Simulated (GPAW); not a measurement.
# ZnS (Wurtzite-2H) (P6_3mc) in GPAW: settings compared

One crystal, ZnS (Wurtzite-2H), is run at these levels: PBE, vdW-DF, vdW-DF-cx; tasks: one-shot levels of the hybrid HSE06, equation of state, band structure.

Everything below comes from runs of GPAW 26.7.0. Logs are shortened: lines on timing, memory, paths and dates and some standing lists are left out, and cuts for length are marked. The log counts tension as positive stress, the text compression.

**Experimental background.**

A printed reference work, monograph reports, for a bulk crystal of ZnS at 4 K: band gap 3.911 eV (direct).

The runs below are set against these values where they give the same quantity.

### Step 1. The structure

The structure is hexagonal, space group P6_3mc (No. 186). The conventional cell has a = 3.811 Å, b = 3.811 Å, c = 6.234 Å, α = 90.00°, β = 90.00°, γ = 120.00°. Around Zn (site symmetry 3m) lie 4 S at 2.31 to 2.40 Å. Around S (site symmetry 3m) lie 4 Zn at 2.31 to 2.40 Å.

### Step 2. One-shot levels of the hybrid HSE06, PBE

File run.py:

```python
import numpy as np
from ase import Atoms
from ase.dft.bandgap import bandgap
from ase.io import write
from ase.units import GPa
from gpaw import GPAW, PW
from gpaw.hybrids import NonSelfConsistentHybridXCCalculator
from gpaw.hybrids.energy import non_self_consistent_energy

atoms = Atoms(['Zn', 'Zn', 'S', 'S'],
              cell=[[3.811, 0.0, 0.0],
                    [-1.9055, 3.3004228138, 0.0],
                    [0.0, 0.0, 6.234]],
              scaled_positions=[[0.6666666667, 0.3333333333, 0.5],
                                [0.3333333333, 0.6666666667, 0.0],
                                [0.6666666667, 0.3333333333, 0.885],
                                [0.3333333333, 0.6666666667, 0.385]],
              pbc=True)

calc = GPAW(mode=PW(500),
            xc='PBE',
            kpts={'size': (5, 5, 3), 'gamma': True},
            occupations={'name': 'fermi-dirac', 'width': 0.05},
            nbands=33,
            convergence={'density': 1e-05, 'energy': 1e-05, 'bands': 29, 'eigenstates': 1e-07},
            maxiter=150,
            txt='gpaw.txt')
atoms.calc = calc
energy = atoms.get_potential_energy()
forces = atoms.get_forces()
stress = atoms.get_stress()
calc.write('gs.gpw')
write('result.traj', atoms)
print(f'Energy: {energy:.6f} eV')
print('Forces (eV/A):')
print(forces.round(4))
print('Stress (GPa):', (stress / GPa).round(3))
print('Fermi level:', round(calc.get_fermi_level(), 4), 'eV')
print(f'Gap: {bandgap(calc)[0]:.4f} eV, direct: {bandgap(calc, direct=True)[0]:.4f} eV')

for xc in ['HSE06', 'HSE03', 'YS-PBE0']:
    e = non_self_consistent_energy(calc, xc).sum()
    print(f'{xc} energy on these orbitals: {e:.6f} eV')
    nsc = NonSelfConsistentHybridXCCalculator.from_dft_calculation(
        calc.dft, xc, log=f'levels-{xc}.txt')
    dft_skn, hyb_skn = nsc.calculate(calc.dft.ibzwfs, 0, 29)
    np.savetxt(f'levels-{xc}.dat', hyb_skn.reshape((-1, hyb_skn.shape[-1])), fmt='%.4f')
```

Potentials or basis: GPAW PAW data sets (gpaw-data 1.2.1), pw.

Started as:

```console
$ OMP_NUM_THREADS=1 python run.py
```

gpaw.txt:

```text
__  _  _
 | _ |_)|_||  |
 |__||  | ||/\| - 26.7.0

Input parameters:
  mode=PW(ecut=500.0),
  convergence={'density': 1e-05, 'energy': 1e-05, 'bands': 29, 'eigenstates': 1e-07},
  kpts=MonkhorstPack(size=(5, 5, 3), gamma=True),
  maxiter=150,
  nbands=33,
  occupations=Occupations(name='fermi-dirac', width=0.05),
  xc=XC(name='PBE')

Diagonalizing LCAO Hamiltonian
Converting LCAO to pw mode

            S

            Zn
        S

        Zn

Atoms  # Å, Bohr magnetons
|   | symbol |         x |        y |        z |    initial magnetic moments |
|---|--------|-----------|----------|----------|-----------------------------|
| 0 |     Zn |  1.905500 | 1.100141 | 3.117000 | ( 0.0000,  0.0000,  0.0000) |
| 1 |     Zn | -0.000000 | 2.200282 | 0.000000 | ( 0.0000,  0.0000,  0.0000) |
| 2 |      S |  1.905500 | 1.100141 | 5.517090 | ( 0.0000,  0.0000,  0.0000) |
| 3 |      S | -0.000000 | 2.200282 | 2.400090 | ( 0.0000,  0.0000,  0.0000) |

Unit cell  # Å
| periodic |         x |        y |        z |  lengths |     angles |
|----------|-----------|----------|----------|----------|------------|
|      yes |  3.811000 | 0.000000 | 0.000000 | 3.811000 |  90.000000 |
|      yes | -1.905500 | 3.300423 | 0.000000 | 3.811000 |  90.000000 |
|      yes |  0.000000 | 0.000000 | 6.234000 | 6.234000 | 120.000000 |

Number of symmetries: 6
Symmetry operations  # r_c * U_cc + t_c -> r_c
|   | kind |            matrix            |
|---|------|------------------------------|
| 0 |  σ   |  1, 1, 0,  0,-1, 0,  0, 0, 1 |
| 1 |  E   |  1, 0, 0,  0, 1, 0,  0, 0, 1 |
| 2 |  C3  |  0, 1, 0, -1,-1, 0,  0, 0, 1 |
| 3 |  σ   |  0,-1, 0, -1, 0, 0,  0, 0, 1 |
| 4 |  σ   | -1, 0, 0,  1, 1, 0,  0, 0, 1 |
| 5 |  C3  | -1,-1, 0,  1, 0, 0,  0, 0, 1 |

BZ-sampling:
  Number of BZ points: 75
  Number of IBZ points: 12

  Monkhorst-Pack size: [5, 5, 3]
  Monkhorst-Pack shift: [0, 0, 0]

K-points  # in reciprocal-cell coordinates
|     |                                coordinates |     weight |
|-----|--------------------------------------------|------------|
|   0 | (  0.00000000,   0.00000000,   0.00000000) | 0.01333333 |
|   1 | (  0.00000000,   0.00000000,   0.33333333) | 0.02666667 |
|   2 | (  0.20000000,   0.00000000,  -0.33333333) | 0.08000000 |
|   3 | (  0.20000000,   0.00000000,   0.00000000) | 0.08000000 |
|   4 | (  0.20000000,   0.00000000,   0.33333333) | 0.08000000 |
|   5 | (  0.40000000,  -0.20000000,   0.00000000) | 0.08000000 |
|   6 | (  0.40000000,  -0.20000000,   0.33333333) | 0.16000000 |
|   7 | (  0.40000000,   0.00000000,  -0.33333333) | 0.08000000 |
|   8 | (  0.40000000,   0.00000000,   0.00000000) | 0.08000000 |
|   9 | (  0.40000000,   0.00000000,   0.33333333) | 0.08000000 |
| ... |                                            |            |
|  11 | (  0.40000000,   0.40000000,   0.33333333) | 0.16000000 |

Plane wave coefficients: 2005
Cutoff: 500.0 eV

Spin-components: 1 (collinear spins)
Bands:           33
Projectors:      22
Spin-degeneracy: 2
Datatype:        complex128

Parallelization:
  kpt:    1
  domain: 1
  band:   1

Density:
  Valence electrons: 36.0
  Components: 1
  Grid points: [20 20 35]
  Charge: 0.0  # |e|

Potential:
  Grid points: [20 20 35]

species:
  Zn:
    name:    Zinc
    Z:       30.0
    valence: 12
    core:    18
    charge:  0.0  # [|e|]
    compensation charges:
      type: gauss
      rc: 0.37  # [Å]
      lmax: 2
    cutoffs:
      filter: 2.14  # [Å]
      core: 2.28  # [Å]
    projectors
    | kind |    occ | energy [eV] | rcut [Å] |
    |------|--------|-------------|----------|
    |   4s |  2.000 |      -5.977 |    1.286 |
    |   4p |  0.000 |      -1.117 |    1.270 |
    |   3d | 10.000 |     -10.142 |    1.180 |
    |    s |        |      21.234 |    1.286 |
    |    p |        |      26.095 |    1.270 |
    |    d |        |      17.070 |    1.180 |

    Using partial waves for Zn as LCAO basis

  S:
    name:    Sulfur
    Z:       16.0
    valence: 6
    core:    10
    charge:  0.0  # [|e|]
    compensation charges:
      type: gauss
      rc: 0.24  # [Å]
      lmax: 2
    cutoffs:
      filter: 1.77  # [Å]
      core: 1.66  # [Å]
    projectors
    | kind |    occ | energy [eV] | rcut [Å] |
    |------|--------|-------------|----------|
    |   3s |  2.000 |     -17.254 |    0.974 |
    |   3p |  4.000 |      -7.008 |    0.979 |
    |    s |        |       9.957 |    0.974 |
    |    p |        |      20.203 |    0.979 |
    |    d |        |       0.000 |    0.900 |

    Using partial waves for S as LCAO basis

Reference energy: -119437.893101  # eV

eigensolver:
  PPCG
  Converge bands: 29
  niter=2

density mixing:
  MSR1-Mixer
  Pratt-step length: 0.05
  Maximum mixing coefficient: 0.75
  Old densities: 10
  SVD Regularization: 0.005
  Good broyden scale: 1.0
  Trust region scale: 1.0
  Backstep threshold: 4.0
  History deletion threshold: 6.0
  Fourier metric: weight=20.0, sigma=0.015

occupation numbers:
  Fermi-Dirac:
    width: 0.0500  # eV

poisson solver:
  ecut: 4000.0  # eV

xc functional:
  name: PBE with 2 nearest neighbor stencil

convergence criteria:
- Maximum integral of absolute [dens]ity change: 1e-05 electrons / valence electron
- Maximum [total energy] change in last 3 cyles: 1e-05 eV / valence electron
- Maximum integral of absolute [eigenst]ate change: 1e-07 eV^2 / valence electron
maximum number of iterations: 150

SCF iterations
|iter     | |      energy | eigst |  dens |
|---------|-|-------------|-------|-------|
|iter:   1| |  -14.506837 | +1.96 |       |
|iter:   2| |  -14.350421 | +0.20 | -1.18 |
|iter:   3| |  -13.770488 | -0.78 | -1.23 |
|iter:   4| |  -13.775159 | -1.91 | -1.81 |
|iter:   5| |  -13.777809 | -2.95 | -2.26 |
|iter:   6| |  -13.777901 | -3.90 | -3.33 |
|iter:   7| |  -13.777918c| -5.00 | -3.62 |
|iter:   8| |  -13.777924c| -5.88 | -3.94 |
|iter:   9| |  -13.777924c| -7.08c| -4.65 |
|iter:  10| |  -13.777924c| -7.53c| -5.14c|

Converged in 10 steps
Energy contributions relative to reference atoms: (reference = -119437.893101)

Energy contributions:
  Kinetic:          23.368888
  Coulomb:         -19.621828
  Zero:              0.053974
  External:          0.000000
  Xc:              -17.578959
  Entropy:          -0.000000
  Spinorbit:         0.000000
  ----------------------------
  Free energy:     -13.777924
  Extrapolated:    -13.777924

dipole moment: (-0.000001, 0.000001, -7.469153)  # |e|*Ang

Fermi level: 4.816
Eigenvalues  # (at kpt = [0.000, 0.000, 0.000])
| band index |      eig [eV] | occ [0-2] |
|------------|---------------|-----------|
|          0 |        -9.368 |     2.000 |
|        ... |               |           |
|         10 |        -1.970 |     2.000 |
|         11 |        -1.812 |     2.000 |
|         12 |        -1.336 |     2.000 |
|         13 |         2.967 |     2.000 |
|         14 |         2.967 |     2.000 |
|         15 |         3.813 |     2.000 |
[... 8 lines left out ...]
|         24 |        11.404 |     0.000 |
|         25 |        13.121 |     0.000 |
|        ... |               |           |
|         32 |        17.426 |     0.000 |

Gap: 2.242 eV
Transition (v -> c):
  (s=0, k=0, n=17, [0.00, 0.00, 0.00]) -> (s=0, k=0, n=18, [0.00, 0.00, 0.00])
No difference between direct/indirect transitions

Forces  # eV/Ang
|        x |        y |        z |
|----------|----------|----------|
| -0.00000 |  0.00000 |  0.33201 |  # Zn   0
|  0.00000 |  0.00000 |  0.33203 |  # Zn   1
|  0.00000 |  0.00000 | -0.33204 |  # S    2
| -0.00000 | -0.00000 | -0.33222 |  # S    3

Stress tensor  # eV/Ang^3
|         x |         y |         z |
|-----------|-----------|-----------|
| -0.018756 |  0.000000 |  0.000000 |
|  0.000000 | -0.018756 |  0.000000 |
|  0.000000 |  0.000000 | -0.004903 |

# Writing to gs.gpw (mode='')
```

levels-HSE06.txt:

```text
IBZ(<points: 12, symmetries: 6>)
Occupied bands: 18
Calculating eigenvalues:
  k-points: 12
  Bands: 0-28 (inclusive)
HSE06-eigenvalue shifts:
  min: -2.833 eV
  ave: -1.068 eV
  max: 0.848 eV
```

It took 7.5 min on 1 thread of AMD EPYC 9R45 (Zen 5), shared host; peak memory 0.8 GiB.

What came out:

| Property | Result |
| --- | --- |
| Free energy | -13.7779 eV |
| Pressure | 2.3 GPa |
| Largest force | 0.332 eV/Å |
| Band gap on the k mesh | 2.24 eV, direct |
| Band gap of the one-shot hybrid | 3.38 eV |
| Direct band gap of the one-shot hybrid | 3.38 eV |

Forces in eV/Å, atoms in the order of the input:
```
Zn   0.000  0.000  0.332
Zn   0.000  0.000  0.332
S    0.000  0.000 -0.332
S    0.000  0.000 -0.332
```

Band gaps from one-shot exact exchange on these states (eV): hse06 3.38, hse03 3.44, ys_pbe0 4.00

Caveat: the k mesh is coarse; the cutoff is short for stress and forces, so pressures can be off by a GPa or more; energy and the plain gap are those of the semilocal run; the hybrids' values are one shot on its orbitals and mesh.

### Step 3. Equation of state, vdW-DF

File run.py:

```python
from ase.eos import EquationOfState
from ase.io import Trajectory
from ase.spacegroup import crystal
from ase.units import GPa
from gpaw import GPAW, PW

# Zn 2b
# S 2b
atoms = crystal(['Zn', 'S'],
                basis=[[0.6666666667, 0.3333333333, 0.5],
                       [0.6666666667, 0.3333333333, 0.885]],
                spacegroup=186, setting=1,  # P6_3mc
                cellpar=[3.811, 3.811, 6.234, 90.0, 90.0, 120.0],
                primitive_cell=True)

traj = Trajectory('eos.traj', 'w')
volumes, energies = [], []
for x in [0.94, 0.96, 0.98, 1.0, 1.02, 1.04, 1.06]:
    a = atoms.copy()
    a.set_cell(atoms.cell * x**(1 / 3), scale_atoms=True)
    calc = GPAW(mode=PW(600),
                xc={'name': 'vdW-DF', 'backend': 'libvdwxc'},
                kpts={'size': (6, 6, 3), 'gamma': True},
                occupations={'name': 'fermi-dirac', 'width': 0.05},
                nbands=31,
                convergence={'density': 1e-05, 'energy': 1e-05},
                maxiter=150,
                txt=f'eos-{x:.2f}.txt')
    a.calc = calc
    energies.append(a.get_potential_energy(force_consistent=True))
    volumes.append(a.get_volume())
    calc.write(f'eos-{x:.2f}.gpw')
    traj.write(a)
    print(f'{x:.2f} {volumes[-1]:10.4f} A^3 {energies[-1]:14.6f} eV', flush=True)

v0, e0, B = EquationOfState(volumes, energies, eos='birchmurnaghan').fit()
print(f'V0 = {v0:.4f} A^3, E0 = {e0:.6f} eV, B0 = {B / GPa:.2f} GPa')
```

Potentials or basis: GPAW PAW data sets (gpaw-data 1.2.1), pw.

Started as:

```console
$ OMP_NUM_THREADS=1 python run.py
```

Standard output:

```text
__  _  _
 | _ |_)|_||  |
 |__||  | ||/\| - 26.7.0

Input parameters:
  mode=PW(ecut=600.0),
  convergence={'density': 1e-05, 'energy': 1e-05},
  kpts=MonkhorstPack(size=(6, 6, 3), gamma=True),
  maxiter=150,
  nbands=31,
  occupations=Occupations(name='fermi-dirac', width=0.05),
  xc=XC(name='vdW-DF', backend='libvdwxc')

Diagonalizing LCAO Hamiltonian
Converting LCAO to pw mode

           S

           Zn
        S

        Zn

Atoms  # Å, Bohr magnetons
|   | symbol |         x |        y |        z |    initial magnetic moments |
|---|--------|-----------|----------|----------|-----------------------------|
| 0 |     Zn |  1.866601 | 1.077683 | 3.053370 | ( 0.0000,  0.0000,  0.0000) |
| 1 |     Zn | -0.000000 | 2.155366 | 0.000000 | ( 0.0000,  0.0000,  0.0000) |
| 2 |      S |  1.866601 | 1.077683 | 5.404465 | ( 0.0000,  0.0000,  0.0000) |
| 3 |      S | -0.000000 | 2.155366 | 2.351095 | ( 0.0000,  0.0000,  0.0000) |

Unit cell  # Å
| periodic |         x |        y |        z |  lengths |     angles |
|----------|-----------|----------|----------|----------|------------|
|      yes |  3.733203 | 0.000000 | 0.000000 | 3.733203 |  90.000000 |
|      yes | -1.866601 | 3.233048 | 0.000000 | 3.733203 |  90.000000 |
|      yes |  0.000000 | 0.000000 | 6.106740 | 6.106740 | 120.000000 |

Number of symmetries: 6
Symmetry operations  # r_c * U_cc + t_c -> r_c
|   | kind |            matrix            |
|---|------|------------------------------|
| 0 |  σ   |  1, 1, 0,  0,-1, 0,  0, 0, 1 |
| 1 |  E   |  1, 0, 0,  0, 1, 0,  0, 0, 1 |
| 2 |  C3  |  0, 1, 0, -1,-1, 0,  0, 0, 1 |
| 3 |  σ   |  0,-1, 0, -1, 0, 0,  0, 0, 1 |
| 4 |  σ   | -1, 0, 0,  1, 1, 0,  0, 0, 1 |
| 5 |  C3  | -1,-1, 0,  1, 0, 0,  0, 0, 1 |

BZ-sampling:
  Number of BZ points: 108
  Number of IBZ points: 17

  Monkhorst-Pack size: [6, 6, 3]
  Monkhorst-Pack shift: [0.08333333333333333, 0.08333333333333333, 0.0]

K-points  # in reciprocal-cell coordinates
|     |                                coordinates |     weight |
|-----|--------------------------------------------|------------|
|   0 | (  0.00000000,   0.00000000,   0.00000000) | 0.00925926 |
|   1 | (  0.00000000,   0.00000000,   0.33333333) | 0.01851852 |
|   2 | (  0.16666667,   0.00000000,  -0.33333333) | 0.05555556 |
|   3 | (  0.16666667,   0.00000000,   0.00000000) | 0.05555556 |
|   4 | (  0.16666667,   0.00000000,   0.33333333) | 0.05555556 |
|   5 | (  0.33333333,  -0.16666667,   0.00000000) | 0.05555556 |
|   6 | (  0.33333333,  -0.16666667,   0.33333333) | 0.11111111 |
|   7 | (  0.33333333,   0.00000000,  -0.33333333) | 0.05555556 |
|   8 | (  0.33333333,   0.00000000,   0.00000000) | 0.05555556 |
|   9 | (  0.33333333,   0.00000000,   0.33333333) | 0.05555556 |
| ... |                                            |            |
|  16 | (  0.50000000,   0.50000000,   0.33333333) | 0.05555556 |

Plane wave coefficients: 2491
Cutoff: 600.0 eV

Spin-components: 1 (collinear spins)
Bands:           31
Projectors:      22
Spin-degeneracy: 2
Datatype:        complex128

Parallelization:
  kpt:    1
  domain: 1
  band:   1

Density:
  Valence electrons: 36.0
  Components: 1
  Grid points: [24 24 35]
  Charge: 0.0  # |e|

Potential:
  Grid points: [24 24 35]

species:
  Zn:
    name:    Zinc
    Z:       30.0
    valence: 12
    core:    18
    charge:  0.0  # [|e|]
    compensation charges:
      type: gauss
      rc: 0.37  # [Å]
      lmax: 2
    cutoffs:
      filter: 2.14  # [Å]
      core: 2.28  # [Å]
    projectors
    | kind |    occ | energy [eV] | rcut [Å] |
    |------|--------|-------------|----------|
    |   4s |  2.000 |      -5.896 |    1.286 |
    |   4p |  0.000 |      -1.089 |    1.270 |
    |   3d | 10.000 |     -10.079 |    1.180 |
    |    s |        |      21.315 |    1.286 |
    |    p |        |      26.122 |    1.270 |
    |    d |        |      17.133 |    1.180 |

    Using partial waves for Zn as LCAO basis

  S:
    name:    Sulfur
    Z:       16.0
    valence: 6
    core:    10
    charge:  0.0  # [|e|]
    compensation charges:
      type: gauss
      rc: 0.24  # [Å]
      lmax: 2
    cutoffs:
      filter: 1.77  # [Å]
      core: 1.66  # [Å]
    projectors
    | kind |    occ | energy [eV] | rcut [Å] |
    |------|--------|-------------|----------|
    |   3s |  2.000 |     -17.230 |    0.974 |
    |   3p |  4.000 |      -6.978 |    0.979 |
    |    s |        |       9.981 |    0.974 |
    |    p |        |      20.234 |    0.979 |
    |    d |        |       0.000 |    0.900 |

    Using partial waves for S as LCAO basis

Reference energy: -119451.774830  # eV

eigensolver:
  PPCG
  Converge bands: occupied
  niter=2

density mixing:
  MSR1-Mixer
  Pratt-step length: 0.05
  Maximum mixing coefficient: 0.75
  Old densities: 10
  SVD Regularization: 0.005
  Good broyden scale: 1.0
  Trust region scale: 1.0
  Backstep threshold: 4.0
  History deletion threshold: 6.0
  Fourier metric: weight=20.0, sigma=0.015

occupation numbers:
  Fermi-Dirac:
    width: 0.0500  # eV

poisson solver:
  ecut: 4800.0  # eV

xc functional:
  name: vdW-DF with libvdwxc
  Mode: serial
  Semilocal: GGA_X_PBE_R+LDA_C_PW with 2 nearest neighbor stencil
  Local blocksize: 48 x 48 x 70
  PAW datasets: revPBE

convergence criteria:
[... 6 lines left out ...]
|iter     | |      energy | eigst |  dens |
|---------|-|-------------|-------|-------|
|iter:   1| | -110.996802 | +0.05 |       |
|iter:   2| | -110.824884 | -1.54 | -1.16 |
|iter:   3| | -110.183296 | -1.00 | -1.20 |
|iter:   4| | -110.191061 | -2.49 | -1.83 |
|iter:   5| | -110.194757 | -3.28 | -2.21 |
|iter:   6| | -110.194333 | -3.69 | -2.72 |
|iter:   7| | -110.194370 | -4.86 | -3.61 |
|iter:   8| | -110.194384c| -5.95 | -3.88 |
|iter:   9| | -110.194384c| -6.85 | -4.34 |
|iter:  10| | -110.194384c| -7.86c| -5.23c|

Converged in 10 steps
Energy contributions relative to reference atoms: (reference = -119451.774830)

Energy contributions:
  Kinetic:          52.488767
  Coulomb:         -44.397880
  Zero:             -0.136593
  External:          0.000000
  Xc:             -118.148678
  Entropy:          -0.000000
  Spinorbit:         0.000000
  ----------------------------
  Free energy:    -110.194384
  Extrapolated:   -110.194384

dipole moment: (-0.000000, 0.000001, -7.120470)  # |e|*Ang

Fermi level: 5.503
Eigenvalues  # (at kpt = [0.000, 0.000, 0.000])
| band index |      eig [eV] | occ [0-2] |
|------------|---------------|-----------|
|          0 |        -9.010 |     2.000 |
|        ... |               |           |
|         10 |        -1.590 |     2.000 |
|         11 |        -1.413 |     2.000 |
|         12 |        -0.911 |     2.000 |
|         13 |         3.618 |     2.000 |
|         14 |         3.618 |     2.000 |
|         15 |         4.515 |     2.000 |
[... 8 lines left out ...]
|         24 |        12.294 |     0.000 |
|         25 |        14.330 |     0.000 |
|        ... |               |           |
|         30 |        16.973 |     0.000 |

Gap: 2.757 eV
Transition (v -> c):
  (s=0, k=0, n=17, [0.00, 0.00, 0.00]) -> (s=0, k=0, n=18, [0.00, 0.00, 0.00])
No difference between direct/indirect transitions
# Writing to eos-0.94.gpw (mode='')
```

stdout:

```text
0.94    73.7061 A^3    -110.194384 eV
0.96    75.2743 A^3    -110.317895 eV
0.98    76.8425 A^3    -110.419665 eV
1.00    78.4107 A^3    -110.501934 eV
1.02    79.9789 A^3    -110.566837 eV
1.04    81.5471 A^3    -110.616011 eV
1.06    83.1153 A^3    -110.650662 eV
<dir> UserWarning: The minimum volume of your fit is not in your volumes.  You may not have a minimum in your dataset!
  warnings.warn(
V0 = 87.0003 A^3, E0 = -110.684111 eV, B0 = 56.65 GPa
```

Wall time 1.7 min (1 thread of AMD EPYC 9R45 (Zen 5), shared host); peak memory 0.42 GiB.

Results:

```yaml
Equilibrium_volume: "21.75 Å³/atom (rough: see the caveat)"
Bulk_modulus_at_fixed_shape_and_positions: 57 GPa (rough)
```

Energy against volume, from the lowest point:
| volume (Å³/atom) | energy (meV/atom) |
| --- | --- |
| 18.427 | 114.07 |
| 18.819 | 83.19 |
| 19.211 | 57.75 |
| 19.603 | 37.18 |
| 19.995 | 20.96 |
| 20.387 | 8.66 |
| 20.779 | 0.00 |

Caveat: the minimum lies near or beyond the end of the volumes run; the cell was scaled at fixed shape and fractional positions, which overstates the stiffness of a crystal with free parameters, most of all of layers and chains; the PAW data sets were made with another functional, which shifts forces and pressure a little.

(Continued in part 2 of 2.)
